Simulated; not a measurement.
## How the vibrations of TiCo₂ change with volume

All numbers below come from DFT PBEsol, scalar-relativistic, plane waves, PAW. Cutoff 420 eV, 10×10×10 k-points (Γ-centred), Fermi-Dirac smearing of 0.15 eV. No spin polarisation. Phonons by linear response, acoustic sum rule imposed.

Equilibrium structure at this level:
```xyz
6
Lattice="0.0000 3.2807 3.2807 3.2807 0.0000 3.2807 3.2807 3.2807 0.0000" Properties=species:S:1:pos:R:3 pbc="T T T"
Ti    3.2807    3.2807    3.2807
Ti    4.9211    4.9211    4.9211
Co    0.8202    0.8202    0.8202
Co    0.8202    2.4605    2.4605
Co    2.4605    2.4605    0.8202
Co    2.4605    0.8202    2.4605
```

In a metal, frequencies depend on the k mesh and the smearing, soft modes most. Spin polarisation was left out, and a magnetic state may lie lower.

Cells at 0.98 and 1.02 times the equilibrium volume were relaxed in shape and atoms as far as symmetry leaves them free; γ = −d ln ν / d ln V, modes matched by rank.

Q: Give the optical frequencies at Γ (cm⁻¹) at the three volumes and the mode Grüneisen parameters.

A:
| 0.98 V | V | 1.02 V | γ | degeneracy |
| --- | --- | --- | --- | --- |
| 32 | 38 | 43 | -6.98 | 3 |
| 170 | 161 | 152 | 2.84 | 3 |
| 216 | 207 | 199 | 2.10 | 2 |
| 248 | 239 | 231 | 1.79 | 3 |
| 316 | 303 | 290 | 2.08 | 3 |
| 411 | 394 | 378 | 2.08 | 1 |

Q: What pressures hold the two strained cells, and what bulk modulus follows?

A: 4.80 GPa at 0.98 V and -4.29 GPa at 1.02 V, so B = −dP/d ln V ≈ 227 GPa.

Wall time of the runs, where recorded: PBEsol single point (2 runs, 6 atoms), 5.2 to 7.7 s each; PBEsol cell relaxation (6 atoms), 23 s; PBEsol phonon run (3 runs), 2.8 to 4.5 min each. They ran on 2 threads of Arm Neoverse V2 or virtual AMD Turin (Zen 5). Each time covers all that its run computed. The hosts were shared, so the times are rough. The program was a development build.
